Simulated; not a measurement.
A plane-wave DFT run (scalar-relativistic PAW potentials unless the input names others): input and command.

```yaml
crystal:
  lattice:
    - [4.1657236681, 0.0, 0.0]
    - [-2.082861834, 3.6076225217, 0.0]
    - [0.0, 0.0, 7.1824103587]
  atoms:
    - { symbol: In, position: [0.6666666667, 0.3333333333, 0.5047951006] }
    - { symbol: In, position: [0.3333333333, 0.6666666667, 0.0047951006] }
    - { symbol: As, position: [0.6666666667, 0.3333333333, 0.8707048994] }
    - { symbol: As, position: [0.3333333333, 0.6666666667, 0.3707048994] }
basis:
  ecutwfc: 420
kpoints:
  mp_grid: { grid: [12, 12, 8] }
hamiltonian:
  xc: pbesol
scf:
  occupations: { method: gaussian, width: 0.1 }
  convergence: { dr2_threshold: 1.0e-16 }
  max_iter: 60
output:
  forces: true
  eigenvalues: true
  stress: true
```

```bash
dft run input.yaml --threads 1 --pin off --max-ram 2560MiB --backend cpu --events-out ev --progress --plain --runs-dir out
```

Abridged log:
```
Basis set: ecut = 420 eV, 2059 PW (Γ), exchange–correlation on 60×60×100 points (8 copies of the dense FFT grid, shifted against one another)
Bands: 34, of which v1, the nominal top of the filled ones, is band 28 counted from 1 (27 counted from 0)
Symmetry: 12 space group operations
k-points: 95 of 1152 (time reversal used)
SCF iter   1: F=—  HF=-20677.558566 eV  |F-HF|=—  |Δ(HF+E_count)|=         —  Δρ=4.40e-3  dr2=3.07e-2  ethr=1.77e-3  ⟨swp⟩=6.2  Hψ=13850  notcnv=0
SCF iter   2: F=—  HF=-20677.548477 eV  |F-HF|=—  |Δ(HF+E_count)|=   1.01e-2  Δρ=1.82e-3  dr2=5.77e-3  ethr=5.49e-5  ⟨swp⟩=2.1  Hψ=6607  notcnv=0
SCF iter   3: F=—  HF=-20677.547152 eV  |F-HF|=—  |Δ(HF+E_count)|=   1.33e-3  Δρ=4.94e-4  dr2=4.64e-4  ethr=1.03e-5  ⟨swp⟩=2.9  Hψ=4703  notcnv=0  defer=1
automatic band count: iteration 3 solves 33 bands in place of 34: the levels show a gap, and the empty bands left out lie too high to hold charge; the band table lists the bands solved (type scf.n_extra_bands for more)
SCF iter   4: F=—  HF=-20677.547197 eV  |F-HF|=—  |Δ(HF+E_count)|=   4.55e-5  Δρ=2.06e-4  dr2=6.76e-5  ethr=8.28e-7  ⟨swp⟩=2.3  Hψ=4390  notcnv=0  defer=1
SCF iter   5: F=—  HF=-20677.547235 eV  |F-HF|=—  |Δ(HF+E_count)|=   3.73e-5  Δρ=4.50e-5  dr2=2.77e-6  ethr=1.21e-7  ⟨swp⟩=2.3  Hψ=5649  notcnv=0  defer=1
SCF iter   6: F=—  HF=-20677.547238 eV  |F-HF|=—  |Δ(HF+E_count)|=   3.84e-6  Δρ=1.31e-5  dr2=1.92e-7  ethr=4.95e-9  ⟨swp⟩=2.0  Hψ=5753  notcnv=0  defer=1
SCF iter   7: F=—  HF=-20677.547239 eV  |F-HF|=—  |Δ(HF+E_count)|=   3.40e-7  Δρ=2.44e-6  dr2=9.28e-9  ethr=3.43e-10  ⟨swp⟩=2.1  Hψ=5111  notcnv=0  defer=1
SCF iter   8: F=—  HF=-20677.547239 eV  |F-HF|=—  |Δ(HF+E_count)|=   2.06e-8  Δρ=7.00e-7  dr2=6.37e-10  ethr=1.66e-11  ⟨swp⟩=2.0  Hψ=5753  notcnv=0  defer=1
SCF iter   9: F=—  HF=-20677.547239 eV  |F-HF|=—  |Δ(HF+E_count)|=  3.27e-11  Δρ=1.29e-7  dr2=2.62e-11  ethr=1.14e-12  ⟨swp⟩=2.0  Hψ=5753  notcnv=0  defer=1
SCF iter  10: F=—  HF=-20677.547239 eV  |F-HF|=—  |Δ(HF+E_count)|=  1.82e-11  Δρ=2.20e-8  dr2=7.96e-13  ethr=4.69e-14 (applied; sched 1.00e-12)  ⟨swp⟩=2.0  Hψ=3852  notcnv=0  defer=43
SCF iter  11: F=—  HF=-20677.547239 eV  |F-HF|=—  |Δ(HF+E_count)|=  7.28e-12  Δρ=4.60e-9  dr2=2.95e-14  ethr=1.42e-15 (applied; sched 1.00e-12)  ⟨swp⟩=2.0  Hψ=5753  notcnv=0  defer=43
SCF iter  12: F=—  HF=-20677.547239 eV  |F-HF|=—  |Δ(HF+E_count)|=  7.28e-12  Δρ=1.69e-9  dr2=3.29e-15  ethr=5.26e-17 (applied; sched 1.00e-12)  ⟨swp⟩=2.0  Hψ=5753  notcnv=0  defer=43
SCF iter  13: F=—  HF=-20677.547239 eV  |F-HF|=—  |Δ(HF+E_count)|=    0.00e0  Δρ=3.91e-10  dr2=1.88e-16  ethr=5.88e-18 (applied; sched 1.00e-12)  ⟨swp⟩=2.0  Hψ=4789  notcnv=0  defer=43
SCF iter  14: F=-20677.547239 eV  HF=-20677.547239 eV  |F-HF|=3.64e-12  |Δ(HF+E_count)|=  1.09e-11  Δρ=7.34e-11  dr2=6.82e-18  ethr=1.00e-12  ⟨swp⟩=4.0  Hψ=6855  notcnv=0
SCF 1 converged in 14 iterations: F = -20677.547239 eV  dr2 = 6.82e-18
SCF converged after 14 iterations
Free energy (F): -20677.547239 eV
Harris-Foulkes:  -20677.547239 eV  (|F-HF|=3.64e-12)
Internal energy: -20677.547028 eV  (E = F + TS)
E sigma→0 (E₀):  -20677.547134 eV
Entropy (-TS):   -0.000211 eV (-0.053 meV/atom)
Fermi energy:    8.256499 eV
--- Forces (eV/Å), atoms counted from 1 ---
  atom   1  In     0.00000000     0.00000000    -0.00010886
  atom   2  In     0.00000000     0.00000000    -0.00010886
  atom   3  As     0.00000000     0.00000000     0.00010887
  atom   4  As     0.00000000     0.00000000     0.00010887
--- Stress (GPa, compression-positive) ---
        3.856210       0.000000       0.000000
        0.000000       3.856210       0.000000
        0.000000       0.000000      -0.002483
  P = ⅓ Tr σ = 2.5700 GPa (25.700 kbar)
```

One setting here is needlessly strict: a threshold far tighter than needed (scf.convergence.dr2_threshold: not typed → 1e-16). It leaves the result as it was and can only cost iterations: the run converged in 14 SCF iterations with an energy at zero smearing within 0.01 meV/atom of the reference's, pressure 2.57 GPa, largest force 0.000 eV/Å, no gap on the mesh. A reference run on usual settings, whose relaxation ended at this geometry, converged, and the end of its own relaxation has pressure 2.57 GPa, largest force 0.000 eV/Å, no gap on the mesh (its cell was held, or driven to that pressure on purpose).

Time: 49 s on 1 thread of Arm Neoverse V1 (shared host), peak memory 0.5 GiB.